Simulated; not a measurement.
# ThCu2P2: LAPW beside PAW

The same cell of ThCu2P2 is computed with full-potential LAPW, frozen-core PAW and all-electron PAW on datasets made for the crystal, to set the results side by side.

Computed with an electronic-structure code (DFT PBE, scalar-relativistic, unless a step's input says otherwise).

## Step 1: The starting structure

Symmetry: P-3m1, No. 164, trigonal system. Conventional cell: a = 4.028 Å, b = 4.028 Å, c = 6.469 Å, α = 90.00°, β = 90.00°, γ = 120.00°. Around Th (site symmetry -3m) lie 6 P at 2.89 Å and 6 Cu at 3.30 Å. Around Cu (site symmetry 3m) lie 4 P at 2.41 Å. P (site symmetry 3m) is surrounded by 4 Cu at 2.41 Å and 3 Th at 2.89 Å.

As a file:

```cif
data_structure
_symmetry_space_group_name_H-M 'P-3m1'
_symmetry_Int_Tables_number 164
_cell_length_a 4.0280
_cell_length_b 4.0280
_cell_length_c 6.4690
_cell_angle_alpha 90.000
_cell_angle_beta 90.000
_cell_angle_gamma 120.000
_cell_volume 90.90
loop_
_atom_site_label
_atom_site_type_symbol
_atom_site_symmetry_multiplicity
_atom_site_Wyckoff_symbol
_atom_site_fract_x
_atom_site_fract_y
_atom_site_fract_z
_atom_site_occupancy
Th1 Th 1 a 0.00000 0.00000 0.00000 1
Cu1 Cu 2 d 0.33333 0.66667 0.63700 1
P1 P 2 d 0.33333 0.66667 0.26450 1
```

The file gives the conventional cell by its symmetry; the runs use the cell typed in the input.

Structure: COD 8103563, as refined from experiment and not relaxed.

Atoms are numbered in the order of the input: Th1, Cu2, Cu3, P4, P5.

## Step 2: Full-potential LAPW

Input file input.yaml:

```yaml
crystal:
  lattice:
    - [4.0279998586, 0.0, 0.0]
    - [-2.0139999293, 3.488350204, 0.0]
    - [0.0, 0.0, 6.469]
  atoms:
    - { symbol: Th, position: [0.0, 0.0, 0.0] }
    - { symbol: Cu, position: [0.3333333333, 0.6666666667, 0.637] }
    - { symbol: Cu, position: [0.6666666667, 0.3333333333, 0.363] }
    - { symbol: P, position: [0.3333333333, 0.6666666667, 0.2645] }
    - { symbol: P, position: [0.6666666667, 0.3333333333, 0.7355] }
kpoints:
  mp_grid: { grid: [10, 10, 6] }
  band_path:
    path:
      - [0.0, 0.0, 0.0]
      - [0.5, 0.0, 0.0]
      - [0.3333333333, 0.3333333333, 0.0]
      - [0.0, 0.0, 0.0]
      - [0.0, 0.0, 0.5]
      - [0.5, 0.0, 0.5]
      - [0.3333333333, 0.3333333333, 0.5]
      - [0.0, 0.0, 0.5]
      - [0.5, 0.0, 0.5]
    npoints: 8
scf:
  occupations: { method: fermi_dirac, width: 0.05 }
hamiltonian:
  xc: pbe
  pseudopotentials: { kind: all_electron, lapw: { basis_error: 0.0005 } }
output:
  forces: true
  stress: true
  eigenvalues: true
  populations: true
  dos: { projected: true, de: 0.2, e_range: [-14, 8] }
```

Standard output:

```text
Th: projections on atomic orbitals take those of the free atom 1s2 2s2 2p6 3s2 3p6 3d10 4s2 4p6 4d10 4f14 5s2 5p6 5d10 5f0 6s2 6p6 6d2 7s2, of charge +0.00 (hamiltonian.pseudopotentials.projection_atoms)
Cu: projections on atomic orbitals take those of the free atom 1s2 2s2 2p6 3s2 3p6 3d10 4s1, of charge +0.00 (hamiltonian.pseudopotentials.projection_atoms)
P: projections on atomic orbitals take those of the free atom 1s2 2s2 2p6 3s2 3p3, of charge +0.00 (hamiltonian.pseudopotentials.projection_atoms)
LAPW: plane waves up to 8.721 Å⁻¹, error target 5.0e-4 eV per atom; small_component_spin mean_spin; P in spheres of 1.081 Å, 13 of its electrons in bands, Dirac shells []; Cu in spheres of 1.329 Å, 19 of its electrons in bands, Dirac shells []; Th in spheres of 1.352 Å, 44 of its electrons in bands, Dirac shells []
Engine: dft
Pseudopotentials: kind: all_electron
Pseudopotential: Th, LAPW, valence charge 44, Koelling and Harmon's equation, gaussian nucleus
Pseudopotential: Cu, LAPW, valence charge 19, Koelling and Harmon's equation, gaussian nucleus
Pseudopotential: P, LAPW, valence charge 13, Koelling and Harmon's equation, gaussian nucleus
Functional definition: PBE
  parameter kappa = 0.804
  parameter beta = 0.06672455060314922
  exchange = pbe_x(kappa = kappa, mu = beta*pi^2/3)
  correlation = pbe_c(beta = beta)
Crystal: 5 atoms, lattice volume = 90.896 Å³
Basis set: ecut = 289.7487493411158 eV, 1013 PW (Γ), exchange–correlation at level 2
Bands: 65, of which v1, the nominal top of the filled ones, is band 54 counted from 1 (53 counted from 0)
Symmetry: 12 space group operations
Space group: P-3m1 (ITA 164), of the structure as read, at distance tolerance 4.5e-5 Å
k-points: 72 of 600
Non-local potential: Th, projectors of the file, none
Non-local potential: Cu, projectors of the file, none
Non-local potential: P, projectors of the file, none
Initial density: superposition of atomic densities (chi_scale 0.1, normalization cell, long waves kept (reshape's long-wave potential 0.07 eV rms))
Initial wavefunctions: plane waves of lowest kinetic energy (no species holds an atomic orbital)
Functional: x = pbe(κ = 0.804, μ = 0.2195149727645171), c = pbe(β = 0.06672455060314922)
iter 1 solved again at ethr=4.18e-2 eV; its pass at ethr=1.00e-1 eV (dr2=4.51e1 eV) is discarded
SCF iter   1: F=—  HF=-827999.647139 eV  |F-HF|=—  |Δ(HF+E_count)|=         —  Δρ=1.09e-1  dr2=4.51e1  ethr=4.18e-2  ⟨swp⟩=2.0  Hψ=28546  notcnv=0
preconditioner: auto → LDOS  [metal: Δε(μ)=0.008 eV  Ē_g=7.263 eV  σ=0.050 eV  W_gap=0.04  n_scr=34 (ndim 8)  ℏωp=25.2 eV  f_vac=0.032  D(μ)=7.83/eV (n_scr^D=98)  β→1.0]
SCF iter   2: F=—  HF=-827996.145684 eV  |F-HF|=—  |Δ(HF+E_count)|=    3.50e0  Δρ=4.72e-2  dr2=1.04e1  ethr=4.18e-2  ⟨swp⟩=2.0  Hψ=12292  notcnv=0
preconditioner: auto → Resta (q_TF=auto, 2.808 Å⁻¹)  ε∞=12.2  [insulator: Δε(μ)=0.498 eV  Ē_g=7.552 eV  σ=0.050 eV  W_gap=0.99  n_scr=34 (ndim 8)  ℏωp=25.2 eV  f_vac=0.050  D(μ)=0.02/eV (n_scr^D=0)  ε∞_Penn≈12.2  β→0.5]
SCF iter   3: F=—  HF=-827993.913129 eV  |F-HF|=—  |Δ(HF+E_count)|=    2.23e0  Δρ=3.33e-2  dr2=3.68e0  ethr=9.66e-3  ⟨swp⟩=2.1  Hψ=13594  notcnv=0
SCF iter   4: F=—  HF=-827993.445108 eV  |F-HF|=—  |Δ(HF+E_count)|=         —  Δρ=1.71e-2  dr2=1.14e0  ethr=3.41e-3  ⟨swp⟩=2.1  Hψ=13851  notcnv=0
the basis was enlarged: its passes take 1.5 MiB over the memory plan, 2 of 2 planned eigensolver slots
iter 5 solved again at ethr=8.91e-6 eV; its pass at ethr=1.06e-3 eV (dr2=9.63e-3 eV) is discarded
SCF iter   5: F=—  HF=-827993.317204 eV  |F-HF|=—  |Δ(HF+E_count)|=   1.28e-1  Δρ=3.67e-3  dr2=9.62e-3  ethr=8.91e-6  ⟨swp⟩=2.5  Hψ=23297  notcnv=0
SCF iter   6: F=—  HF=-827993.302162 eV  |F-HF|=—  |Δ(HF+E_count)|=   1.50e-2  Δρ=4.17e-3  dr2=6.89e-2  ethr=8.91e-6  ⟨swp⟩=3.0  Hψ=14690  notcnv=0
SCF iter   7: F=—  HF=-827993.286252 eV  |F-HF|=—  |Δ(HF+E_count)|=   1.59e-2  Δρ=2.37e-3  dr2=2.10e-2  ethr=8.91e-6  ⟨swp⟩=2.0  Hψ=13334  notcnv=0
SCF iter   8: F=—  HF=-827993.280614 eV  |F-HF|=—  |Δ(HF+E_count)|=   5.64e-3  Δρ=5.86e-4  dr2=7.29e-4  ethr=8.91e-6  ⟨swp⟩=2.0  Hψ=13365  notcnv=0
SCF iter   9: F=—  HF=-827993.280627 eV  |F-HF|=—  |Δ(HF+E_count)|=   1.27e-5  Δρ=3.53e-4  dr2=6.24e-4  ethr=6.75e-7  ⟨swp⟩=2.7  Hψ=13381  notcnv=0
SCF iter  10: F=—  HF=-827993.280492 eV  |F-HF|=—  |Δ(HF+E_count)|=   1.35e-4  Δρ=1.78e-4  dr2=1.00e-4  ethr=5.78e-7  ⟨swp⟩=2.0  Hψ=13328  notcnv=0
SCF iter  11: F=—  HF=-827993.280463 eV  |F-HF|=—  |Δ(HF+E_count)|=   2.86e-5  Δρ=5.31e-5  dr2=5.93e-6  ethr=9.26e-8  ⟨swp⟩=2.0  Hψ=13328  notcnv=0
SCF iter  12: F=—  HF=-827993.280467 eV  |F-HF|=—  |Δ(HF+E_count)|=   3.75e-6  Δρ=3.90e-5  dr2=2.84e-6  ethr=5.49e-9  ⟨swp⟩=3.0  Hψ=13697  notcnv=0
SCF iter  13: F=—  HF=-827993.280465 eV  |F-HF|=—  |Δ(HF+E_count)|=   1.34e-6  Δρ=8.76e-6  dr2=1.73e-7  ethr=2.63e-9  ⟨swp⟩=3.0  Hψ=13703  notcnv=0
SCF iter  14: F=-827993.280465 eV  HF=-827993.280465 eV  |F-HF|=3.38e-9  |Δ(HF+E_count)|=   6.52e-8  Δρ=2.52e-6  dr2=1.20e-8  ethr=1.60e-10  ⟨swp⟩=3.0  Hψ=13878  notcnv=0
SCF 1 converged in 14 iterations: F = -827993.280465 eV  dr2 = 1.20e-8
NSCF: frozen V_eff on 65 k-points
SCF converged after 14 iterations
Free energy (F): -827993.280465 eV
Harris-Foulkes:  -827993.280465 eV  (|F-HF|=3.38e-9)
Internal energy: -827993.279958 eV  (E = F + TS)
E sigma→0 (E₀):  -827993.280212 eV
Entropy (-TS):   -0.000507 eV (-0.101 meV/atom)
Fermi energy:    15.382836 eV
--- Per-component energies (eV) ---
  E_band       = -9052.504932
  E_kinetic    = 969190.100851
  E_xc         = -17385.336887
  E_electrostatic = -1779798.043923  (all electrons and nuclei)
  E_smearing   = -0.000507  (= −TS)
  E_closure    = 0.000000  (closes the sum)
  E_atoms      = -827963.896085  (free atoms, spherical and without spin; not in F)
  Σ components = -827993.280465   (vs F -827993.280465, Δ=0.00e0)
  Basis errors (estimates in eV, not in F): energy 2.3e-4 per atom: plane waves 2.1e-4 (1.2e-4 summed), levels above the bands 2.4e-35, relativity 2.5e-8, radial functions 1.5e-5, core shells 7.6e-9; eigenvalues (radial functions only) 8.8e-7; not estimated: angular momenta, meshes, grids; target (lapw.basis_error) 5.0e-4; muffin-tin radii P 1.081 Å, Cu 1.329 Å, Th 1.352 Å
--- Forces (eV/Å), atoms counted from 1 ---
  atom   1  Th     0.00000000    -0.00000000     0.00000000
  atom   2  Cu    -0.00000000    -0.00000000     0.01023107
  atom   3  Cu     0.00000000     0.00000000    -0.01023107
  atom   4  P      0.00000000     0.00000000     0.21532372
  atom   5  P      0.00000000    -0.00000000    -0.21532372
  max |Σ_I F_I| component: 1.73e-18 eV/Å
--- Stress (GPa, compression-positive) ---
        0.180001       0.000000       0.000000
        0.000000       0.180001      -0.000000
        0.000000       0.000000       0.522463
  P = ⅓ Tr σ = 0.2942 GPa (2.942 kbar)
--- Band table (eV; the first three rows and the last of 72) ---
  k-point 0: bands = ["-306.7421", "-306.7311", "-306.7311", "-306.7217", "-306.7161", "-306.7161", "-306.7157", "-260.0080", "-167.8169", "-167.7940", "-167.7940", "-152.7504", "-152.7504", "-103.2290", "-103.2290", "-103.2271", "-103.2271", "-103.2271", "-103.2271", "-97.4683", "-97.4675", "-68.4334", "-68.4144", "-68.4144", "-68.3972", "-68.3972", "-54.8876", "-54.8826", "-54.8268", "-54.8268", "-54.8226", "-54.8226", "-24.0088", "-2.4866", "-1.7511", "-1.7511", "3.3929", "5.5839", "9.6742", "11.0602", "11.0602", "11.1622", "11.1622", "11.5763", "11.9933", "11.9933", "12.4073", "12.6242", "12.6242", "14.0087", "14.0087", "14.6078", "15.2852", "15.2852", "16.4561", "16.9160", "16.9382", "16.9382", "17.5864", "17.5864", "17.7596", "17.9740", "18.4077", "18.6109", "18.6109"]
  k-point 1: bands = ["-306.7421", "-306.7311", "-306.7311", "-306.7217", "-306.7161", "-306.7161", "-306.7157", "-260.0080", "-167.8169", "-167.7940", "-167.7940", "-152.7504", "-152.7504", "-103.2290", "-103.2290", "-103.2271", "-103.2271", "-103.2271", "-103.2271", "-97.4683", "-97.4675", "-68.4334", "-68.4145", "-68.4145", "-68.3972", "-68.3972", "-54.8876", "-54.8826", "-54.8268", "-54.8268", "-54.8226", "-54.8226", "-24.0087", "-2.4926", "-1.7511", "-1.7511", "3.5111", "5.3889", "9.8148", "10.9919", "10.9919", "11.2351", "11.2351", "11.5798", "12.0238", "12.0238", "12.3934", "12.5955", "12.5955", "14.0374", "14.0374", "14.4500", "15.1595", "15.1595", "16.3870", "16.9156", "16.9644", "16.9644", "17.5810", "17.5810", "17.7454", "18.3962", "18.4076", "18.5892", "18.5892"]
  k-point 2: bands = ["-306.7421", "-306.7311", "-306.7311", "-306.7217", "-306.7161", "-306.7161", "-306.7157", "-260.0080", "-167.8169", "-167.7940", "-167.7940", "-152.7504", "-152.7504", "-103.2290", "-103.2290", "-103.2271", "-103.2271", "-103.2271", "-103.2271", "-97.4683", "-97.4675", "-68.4335", "-68.4145", "-68.4145", "-68.3972", "-68.3972", "-54.8876", "-54.8826", "-54.8268", "-54.8268", "-54.8226", "-54.8226", "-24.0087", "-2.5045", "-1.7510", "-1.7510", "3.8430", "4.9185", "10.1043", "10.9193", "10.9193", "11.3187", "11.3187", "11.5446", "12.0887", "12.0887", "12.3927", "12.5331", "12.5331", "14.1135", "14.1135", "14.1639", "14.9145", "14.9145", "16.3043", "16.8003", "16.9742", "16.9742", "17.5885", "17.5885", "18.0023", "18.4076", "18.5671", "18.5671", "19.0915"]
  k-point 71: bands = ["-306.7421", "-306.7311", "-306.7311", "-306.7217", "-306.7161", "-306.7161", "-306.7157", "-260.0080", "-167.8169", "-167.7940", "-167.7940", "-152.7504", "-152.7504", "-103.2290", "-103.2290", "-103.2271", "-103.2271", "-103.2271", "-103.2271", "-97.4680", "-97.4678", "-68.4334", "-68.4145", "-68.4145", "-68.3972", "-68.3972", "-54.8855", "-54.8849", "-54.8275", "-54.8250", "-54.8243", "-54.8221", "-23.9659", "-2.4916", "-2.3110", "-2.1501", "4.8942", "5.2143", "10.2442", "10.3264", "10.9443", "11.3715", "11.4043", "11.8845", "12.0173", "12.1434", "12.3103", "12.3732", "12.4222", "12.7040", "12.7930", "13.6521", "13.8443", "14.0060", "16.3694", "16.5077", "16.9590", "17.5163", "17.5179", "17.7195", "18.1076", "18.8512", "18.9846", "19.6922", "20.7960"]
--- Löwdin populations: 5 sites ---
  site symbol       q [e]
     0     Th     89.8913
     1     Cu     28.3130
     2     Cu     28.3130
     3      P     15.5649
     4      P     15.5649
  spilling = 0.001983 (of n_electrons = 178.000000)
```

Wall time 2.1 min (2 threads, shared host).

This run gives: pressure 0.29 GPa; gap 0.20 eV, indirect from Γ to L; largest force 0.215 eV/Å.

At the corners of the path (eV, zero at the valence-band top):

```
point  band 51  band 52  band 53  band 54  band 55  band 56  band 57
    Γ    -1.28    -0.68     0.00     0.00     1.17     1.63     1.65
    M    -2.12    -1.86    -1.79    -1.21     1.04     1.89     2.00
    K    -2.57    -1.87    -1.87    -0.58     1.34     1.64     1.64
    Γ    -1.28    -0.68     0.00     0.00     1.17     1.63     1.65
    A    -1.12    -1.12    -0.50    -0.50     0.99     1.45     1.68
    L    -2.43    -2.34    -0.73    -0.40     0.20     1.67     2.02
    H    -2.55    -1.51    -1.51    -1.45     1.24     1.24     1.50
    A    -1.12    -1.12    -0.50    -0.50     0.99     1.45     1.68
    L    -2.43    -2.34    -0.73    -0.40     0.20     1.67     2.02
```

States per cell, counted by energy window (eV from the valence-band top, on a grid of 0.20 eV):

```
from  to  total  Cu 3d  Th 5f  P 3p  Th 6d
 -10  -9   0.77   0.05   0.01  0.01   0.04
  -9  -8   0.00   0.00   0.00  0.00   0.00
  -8  -7   0.00   0.00   0.00  0.00   0.00
  -7  -6   0.00   0.00   0.00  0.00   0.00
  -6  -5   2.73   0.43   0.03  1.29   0.35
  -5  -4   3.85   1.66   0.04  1.50   0.28
  -4  -3   9.56   6.93   0.08  1.87   0.41
  -3  -2   9.16   7.61   0.07  0.66   0.52
  -2  -1   4.02   1.75   0.16  1.30   0.52
  -1   0   2.68   0.86   0.25  1.12   0.31
   0   1   1.08   0.10   0.26  0.15   0.43
   1   2   5.15   0.19   2.75  0.36   1.23
   2   3   7.81   0.08   6.44  0.19   0.45
   3   4   4.30   0.05   2.27  0.32   0.79
   4   5   3.54   0.05   0.59  0.40   1.42
```

(Continued in part 2 of 2.)
